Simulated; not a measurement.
# NbC (Niobocarbide) (Fm-3m): a series of runs, part 2 of 2

Earlier steps stand in the parts before.

## (4) Single point, PBE

input.yaml

```yaml
crystal:
  lattice:
    - [0.0, 2.23455, 2.23455]
    - [2.23455, 0.0, 2.23455]
    - [2.23455, 2.23455, 0.0]
  atoms:
    - { symbol: Nb, position: [0.0, 0.0, 0.0] }
    - { symbol: C, position: [0.5, 0.5, 0.5] }
hamiltonian:
  xc: pbe
  pseudopotentials: { kind: paw }
kpoints:
  mp_grid: { grid: [10, 10, 10] }
scf:
  occupations: { method: gaussian, width: 0.012 }
output:
  forces: true
  stress: true
  eigenvalues: true
  write_density: true
  write_potential: true
  elf: true
  volumetric_format: npy
```

Potentials or basis: built-in PAW.

Command:

```
$ dft run input.yaml --threads 2 --pin off --max-ram 5632MiB --backend cpu --events-out ev --progress --plain --runs-dir out
```

The log of the run:

```text
Warning: RAYON_NUM_THREADS=2 ignored (pool sized by the plan → 2); use --threads N
Engine: dft, x86_64-unknown-linux-gnu
Pseudopotentials: kind: paw
Pseudopotential: Nb, paw, valence charge 13, recommended cutoff 420 eV (normal), Nb.paw
Pseudopotential: C, paw, valence charge 4, recommended cutoff 420 eV (normal), C.paw
Functional definition: PBE
  parameter kappa = 0.804
  parameter beta = 0.06672455060314922
  exchange = pbe_x(kappa = kappa, mu = beta*pi^2/3)
  correlation = pbe_c(beta = beta)
Crystal: 2 atoms, lattice volume = 22.315 Å³
Basis set: ecut = 420 eV, 411 PW (Γ), exchange–correlation on 48×48×48 points (8 copies of the dense FFT grid, shifted against one another)
Bands: 13, of which v1, the nominal top of the filled ones, is band 9 counted from 1 (8 counted from 0)
Symmetry: 48 space group operations
Space group: Fm-3m (ITA 225), of the structure as read, at distance tolerance 2.8e-5 Å
k-points: 47 of 1000
Non-local potential: Nb, projectors of the file, l = 0: 3, l = 1: 2, l = 2: 2, l = 3: 1
[... 25 lines left out ...]
  E_band       = -32.831622
  E_kinetic    = 484.751996
  E_local      = -700.306478  (includes V_loc(G=0)·N_el)
  E_nonlocal   = 143.776809
  E_hartree    = 213.106566
  E_xc         = -225.269250
  E_vxc        = -274.789821  (∫ρ·V_xc dr)
  E_paw        = -3171.333770  (= ΣΔE_a)
  E_vpaw       = -112.477595  (= ΣTr[D̂ρ^β])
  E_aug_tail   = 0.000013  (compensation charges beyond the density's cutoff)
  E_ewald      = -1549.049658
  E_smearing   = -0.000168  (= −TS)
  E_closure    = -0.000000  (closes the sum)
  Σ components = -4804.323938   (vs F -4804.323938, Δ=0.00e0)
--- Forces (eV/Å), atoms counted from 1 ---
  atom   1  Nb    -0.00000000     0.00000000     0.00000000
  atom   2  C      0.00000000    -0.00000000     0.00000000
  max |Σ_I F_I| component: 2.96e-30 eV/Å
--- Stress (GPa, compression-positive) ---
        3.166462       0.000000      -0.000000
       -0.000000       3.166462       0.000000
        0.000000      -0.000000       3.166462
  P = ⅓ Tr σ = 3.1665 GPa (31.665 kbar)
--- Band table (eV; the first three rows and the last of 47) ---
  k-point 0: bands = ["-36.9342", "-12.6547", "-12.6547", "-12.6547", "5.3665", "17.4905", "17.4905", "17.4905", "18.5784", "18.5784", "18.5784", "19.1549", "19.1549"]
  k-point 1: bands = ["-36.9240", "-12.7402", "-12.6626", "-12.6626", "5.6176", "16.5163", "16.8765", "16.8765", "17.9855", "17.9855", "19.0782", "20.8598", "20.8598"]
  k-point 2: bands = ["-36.8973", "-12.9586", "-12.6833", "-12.6833", "6.3144", "14.9378", "15.5414", "15.5414", "18.5806", "18.5806", "19.6426", "23.0190", "23.0190"]
  k-point 46: bands = ["-36.7909", "-13.2400", "-13.1009", "-12.9569", "7.4144", "14.3761", "14.4131", "14.5270", "19.5638", "21.0265", "22.0415", "23.5585", "24.5386"]
```

It took 0.34 s on 2 threads of AMD EPYC 9R45 (Zen 5), shared host; peak memory 0.35 GiB.

What came out:

```yaml
Free_energy: -4804.3239 eV
Pressure: 3.2 GPa
Band_gap_on_the_k_mesh: none (metal or under the smearing width)
```

Levels at points of the mesh, in eV from the Fermi level:
| k point | band 7 | band 8 | band 9 | band 10 | band 11 | band 12 |
| --- | --- | --- | --- | --- | --- | --- |
| (0.00, 0.00, 0.00) | -1.14 | -1.14 | -0.06 | -0.06 | -0.06 | 0.52 |
| (0.00, 0.00, -0.50) | -4.96 | -4.96 | 2.30 | 2.30 | 3.74 | 5.95 |
| (0.00, -0.50, -0.50) | -3.68 | -1.14 | -1.14 | 2.15 | 3.40 | 3.40 |

## (5) Single point, PBE

Edit input.yaml of step 4 so:

```diff
@@ -14,3 +14,3 @@
 scf:
-  occupations: { method: gaussian, width: 0.012 }
+  occupations: { method: gaussian, width: 0.013 }
 output:
@@ -19,5 +19 @@
   eigenvalues: true
-  write_density: true
-  write_potential: true
-  elf: true
-  volumetric_format: npy
```

Potentials or basis: built-in PAW.

Command:

```
$ dft run input.yaml --threads 2 --pin off --max-ram 5632MiB --backend cpu --events-out ev --progress --plain --runs-dir out
```

The log of the run:

```text
Warning: RAYON_NUM_THREADS=2 ignored (pool sized by the plan → 2); use --threads N
[... 9 set-up lines as earlier in the session ...]
Crystal: 2 atoms, lattice volume = 22.315 Å³
Basis set: ecut = 420 eV, 411 PW (Γ), exchange–correlation on 48×48×48 points (8 copies of the dense FFT grid, shifted against one another)
Bands: 13, of which v1, the nominal top of the filled ones, is band 9 counted from 1 (8 counted from 0)
[... 2 set-up lines as earlier in the session ...]
k-points: 47 of 1000
[... 7 set-up lines as earlier in the session ...]
Functional: x = pbe(κ = 0.804, μ = 0.2195149727645171), c = pbe(β = 0.06672455060314922)
SCF iter   1: F=—  HF=-4804.325256 eV  |F-HF|=—  |Δ(HF+E_count)|=         —  Δρ=4.58e-3  dr2=5.87e-3  ethr=1.77e-3  ⟨swp⟩=5.9  Hψ=3323  notcnv=0
preconditioner: auto → none  [insulator: Δε(μ)=0.313 eV  Ē_g=9.395 eV  σ=0.013 eV  W_gap=0.88  n_scr=8 (ndim 8)  ℏωp=23.6 eV  f_vac=0.000  D(μ)=2.20/eV (n_scr^D=26)  ε∞_Penn≈7.3]
SCF iter   2: F=—  HF=-4804.324160 eV  |F-HF|=—  |Δ(HF+E_count)|=   1.10e-3  Δρ=2.06e-3  dr2=1.15e-3  ethr=3.45e-5  ⟨swp⟩=2.2  Hψ=1181  notcnv=0  defer=22
SCF iter   3: F=—  HF=-4804.323952 eV  |F-HF|=—  |Δ(HF+E_count)|=   2.07e-4  Δρ=1.53e-4  dr2=3.72e-6  ethr=6.75e-6  ⟨swp⟩=2.0  Hψ=941  notcnv=0  defer=22
SCF iter   4: F=—  HF=-4804.323953 eV  |F-HF|=—  |Δ(HF+E_count)|=   2.18e-7  Δρ=4.10e-5  dr2=2.58e-7  ethr=2.19e-8  ⟨swp⟩=2.2  Hψ=935  notcnv=0  defer=22
iter 5 did not close the SCF: its close was put off for the readings that it lacked (scf_convergence_deferred on its scf_iter line)
SCF iter   5: F=-4804.323952 eV  HF=-4804.323952 eV  |F-HF|=5.98e-9  |Δ(HF+E_count)|=   8.03e-8  Δρ=1.12e-5  dr2=1.12e-8  ethr=1.52e-9  ⟨swp⟩=2.2  Hψ=946  notcnv=0  defer=22
SCF iter   6: F=-4804.323952 eV  HF=-4804.323952 eV  |F-HF|=4.97e-10  |Δ(HF+E_count)|=   9.55e-9  Δρ=2.15e-6  dr2=7.37e-10  ethr=6.58e-11  ⟨swp⟩=3.5  Hψ=2162  notcnv=0
SCF 1 converged in 6 iterations: F = -4804.323952 eV  dr2 = 7.37e-10
SCF converged after 6 iterations
Free energy (F): -4804.323952 eV
Harris-Foulkes:  -4804.323952 eV  (|F-HF|=4.97e-10)
Internal energy: -4804.323771 eV  (E = F + TS)
E sigma→0 (E₀):  -4804.323862 eV
Entropy (-TS):   -0.000182 eV (-0.091 meV/atom)
Fermi energy:    18.635922 eV
--- Per-component energies (eV) ---
  E_band       = -32.831614
  E_kinetic    = 484.751990
  E_local      = -700.306468  (includes V_loc(G=0)·N_el)
  E_nonlocal   = 143.776806
  E_hartree    = 213.106563
  E_xc         = -225.269249
  E_vxc        = -274.789820  (∫ρ·V_xc dr)
  E_paw        = -3171.333768  (= ΣΔE_a)
  E_vpaw       = -112.477594  (= ΣTr[D̂ρ^β])
  E_aug_tail   = 0.000013  (compensation charges beyond the density's cutoff)
  E_ewald      = -1549.049658
  E_smearing   = -0.000182  (= −TS)
  E_closure    = -0.000000  (closes the sum)
  Σ components = -4804.323952   (vs F -4804.323952, Δ=0.00e0)
--- Forces (eV/Å), atoms counted from 1 ---
  atom   1  Nb    -0.00000000     0.00000000     0.00000000
  atom   2  C      0.00000000     0.00000000    -0.00000000
  max |Σ_I F_I| component: 1.45e-30 eV/Å
--- Stress (GPa, compression-positive) ---
        3.166459      -0.000000      -0.000000
       -0.000000       3.166459      -0.000000
       -0.000000      -0.000000       3.166459
  P = ⅓ Tr σ = 3.1665 GPa (31.665 kbar)
--- Band table (eV; the first three rows and the last of 47) ---
  k-point 0: bands = ["-36.9342", "-12.6547", "-12.6547", "-12.6547", "5.3665", "17.4905", "17.4905", "17.4905", "18.5784", "18.5784", "18.5784", "19.1549", "19.1549"]
  k-point 1: bands = ["-36.9240", "-12.7402", "-12.6626", "-12.6626", "5.6176", "16.5163", "16.8765", "16.8765", "17.9855", "17.9855", "19.0782", "20.8598", "20.8598"]
  k-point 2: bands = ["-36.8973", "-12.9586", "-12.6833", "-12.6833", "6.3144", "14.9378", "15.5414", "15.5414", "18.5806", "18.5806", "19.6426", "23.0190", "23.0190"]
  k-point 46: bands = ["-36.7909", "-13.2400", "-13.1009", "-12.9569", "7.4144", "14.3761", "14.4131", "14.5270", "19.5638", "21.0265", "22.0415", "23.5585", "24.5386"]
```

Wall time 0.3 s (2 threads of AMD EPYC 9R45 (Zen 5), shared host); peak memory 0.34 GiB.

Results:

| Item | Value |
| --- | --- |
| Free energy | -4804.3240 eV |
| Pressure | 3.2 GPa |
| Band gap on the k mesh | none (metal or under the smearing width) |

## (6) Single point, PBE

Edit input.yaml of step 5 so:

```diff
@@ -14,3 +14,3 @@
 scf:
-  occupations: { method: gaussian, width: 0.013 }
+  occupations: { method: gaussian, width: 0.014 }
 output:
```

Potentials or basis: built-in PAW.

Command:

```
$ dft run input.yaml --threads 2 --pin off --max-ram 5632MiB --backend cpu --events-out ev --progress --plain --runs-dir out
```

The log of the run:

```text
Warning: RAYON_NUM_THREADS=2 ignored (pool sized by the plan → 2); use --threads N
[... 9 set-up lines as earlier in the session ...]
Crystal: 2 atoms, lattice volume = 22.315 Å³
Basis set: ecut = 420 eV, 411 PW (Γ), exchange–correlation on 48×48×48 points (8 copies of the dense FFT grid, shifted against one another)
Bands: 13, of which v1, the nominal top of the filled ones, is band 9 counted from 1 (8 counted from 0)
[... 2 set-up lines as earlier in the session ...]
k-points: 47 of 1000
[... 8 set-up lines as earlier in the session ...]
SCF iter   1: F=—  HF=-4804.325271 eV  |F-HF|=—  |Δ(HF+E_count)|=         —  Δρ=4.59e-3  dr2=5.88e-3  ethr=1.77e-3  ⟨swp⟩=5.9  Hψ=3323  notcnv=0
preconditioner: auto → none  [insulator: Δε(μ)=0.313 eV  Ē_g=9.395 eV  σ=0.014 eV  W_gap=0.88  n_scr=8 (ndim 8)  ℏωp=23.6 eV  f_vac=0.000  D(μ)=2.05/eV (n_scr^D=26)  ε∞_Penn≈7.3]
SCF iter   2: F=—  HF=-4804.324177 eV  |F-HF|=—  |Δ(HF+E_count)|=   1.09e-3  Δρ=2.07e-3  dr2=1.16e-3  ethr=3.46e-5  ⟨swp⟩=2.2  Hψ=1180  notcnv=0  defer=22
SCF iter   3: F=—  HF=-4804.323967 eV  |F-HF|=—  |Δ(HF+E_count)|=   2.09e-4  Δρ=1.52e-4  dr2=3.82e-6  ethr=6.82e-6  ⟨swp⟩=2.0  Hψ=941  notcnv=0  defer=22
SCF iter   4: F=—  HF=-4804.323966 eV  |F-HF|=—  |Δ(HF+E_count)|=   8.35e-7  Δρ=4.09e-5  dr2=2.57e-7  ethr=2.24e-8  ⟨swp⟩=2.2  Hψ=935  notcnv=0  defer=22
iter 5 did not close the SCF: its close was put off for the readings that it lacked (scf_convergence_deferred on its scf_iter line)
SCF iter   5: F=-4804.323966 eV  HF=-4804.323966 eV  |F-HF|=6.29e-9  |Δ(HF+E_count)|=   8.03e-8  Δρ=1.12e-5  dr2=1.10e-8  ethr=1.51e-9  ⟨swp⟩=2.2  Hψ=951  notcnv=0  defer=22
SCF iter   6: F=-4804.323966 eV  HF=-4804.323966 eV  |F-HF|=4.93e-10  |Δ(HF+E_count)|=   9.85e-9  Δρ=2.13e-6  dr2=7.31e-10  ethr=6.49e-11  ⟨swp⟩=3.5  Hψ=2159  notcnv=0
SCF 1 converged in 6 iterations: F = -4804.323966 eV  dr2 = 7.31e-10
SCF converged after 6 iterations
Free energy (F): -4804.323966 eV
Harris-Foulkes:  -4804.323966 eV  (|F-HF|=4.93e-10)
Internal energy: -4804.323771 eV  (E = F + TS)
E sigma→0 (E₀):  -4804.323869 eV
Entropy (-TS):   -0.000196 eV (-0.098 meV/atom)
Fermi energy:    18.636736 eV
--- Per-component energies (eV) ---
  E_band       = -32.831610
  E_kinetic    = 484.751988
  E_local      = -700.306461  (includes V_loc(G=0)·N_el)
  E_nonlocal   = 143.776804
  E_hartree    = 213.106558
  E_xc         = -225.269249
  E_vxc        = -274.789820  (∫ρ·V_xc dr)
  E_paw        = -3171.333767  (= ΣΔE_a)
  E_vpaw       = -112.477593  (= ΣTr[D̂ρ^β])
  E_aug_tail   = 0.000013  (compensation charges beyond the density's cutoff)
  E_ewald      = -1549.049658
  E_smearing   = -0.000196  (= −TS)
  E_closure    = 0.000000  (closes the sum)
  Σ components = -4804.323966   (vs F -4804.323966, Δ=0.00e0)
--- Forces (eV/Å), atoms counted from 1 ---
  atom   1  Nb    -0.00000000     0.00000000    -0.00000000
  atom   2  C      0.00000000    -0.00000000     0.00000000
  max |Σ_I F_I| component: 1.84e-30 eV/Å
--- Stress (GPa, compression-positive) ---
        3.166459      -0.000000      -0.000000
       -0.000000       3.166459      -0.000000
        0.000000      -0.000000       3.166459
  P = ⅓ Tr σ = 3.1665 GPa (31.665 kbar)
--- Band table (eV; the first three rows and the last of 47) ---
  k-point 0: bands = ["-36.9342", "-12.6547", "-12.6547", "-12.6547", "5.3665", "17.4905", "17.4905", "17.4905", "18.5784", "18.5784", "18.5784", "19.1549", "19.1549"]
  k-point 1: bands = ["-36.9240", "-12.7402", "-12.6626", "-12.6626", "5.6176", "16.5163", "16.8765", "16.8765", "17.9855", "17.9855", "19.0782", "20.8598", "20.8598"]
  k-point 2: bands = ["-36.8973", "-12.9586", "-12.6833", "-12.6833", "6.3144", "14.9378", "15.5414", "15.5414", "18.5806", "18.5806", "19.6426", "23.0190", "23.0190"]
  k-point 46: bands = ["-36.7909", "-13.2400", "-13.1009", "-12.9569", "7.4144", "14.3761", "14.4131", "14.5270", "19.5638", "21.0265", "22.0415", "23.5585", "24.5386"]
```

Run time: 0.3 s. Hardware: 2 threads of AMD EPYC 9R45 (Zen 5), shared host; peak memory 0.34 GiB.

Results:

| Quantity | Value |
| --- | --- |
| Free energy | -4804.3240 eV |
| Pressure | 3.2 GPa |
| Band gap on the k mesh | none (metal or under the smearing width) |

## (7) Summary

```csv
task,level,cell,smearing,gap on the mesh (eV),pressure (GPa)
relaxation of cell and atoms,revPBE,relaxed,fermi-dirac 0.05 eV,none,0.0
single point,PBE,as given,gaussian 0.012 eV,none,3.2
single point,PBE,as given,gaussian 0.013 eV,none,3.2
single point,PBE,as given,gaussian 0.014 eV,none,3.2
```

Alike in all rows: potentials or basis built-in PAW; no spin polarisation; k mesh 10 × 10 × 10; cutoff (eV) 420.

Every run on the cell as given and a fine mesh finds a metal.

Caveats: the plane-wave basis is chosen anew once the cell has moved, so the energies of steps on either side of that aren't comparable (some runs); the PAW data sets come from PBE, with cores solved anew for the run's functional, which leaves a small shift of forces and pressure (some runs).

Absolute energies hang on the potentials; compare differences alone.
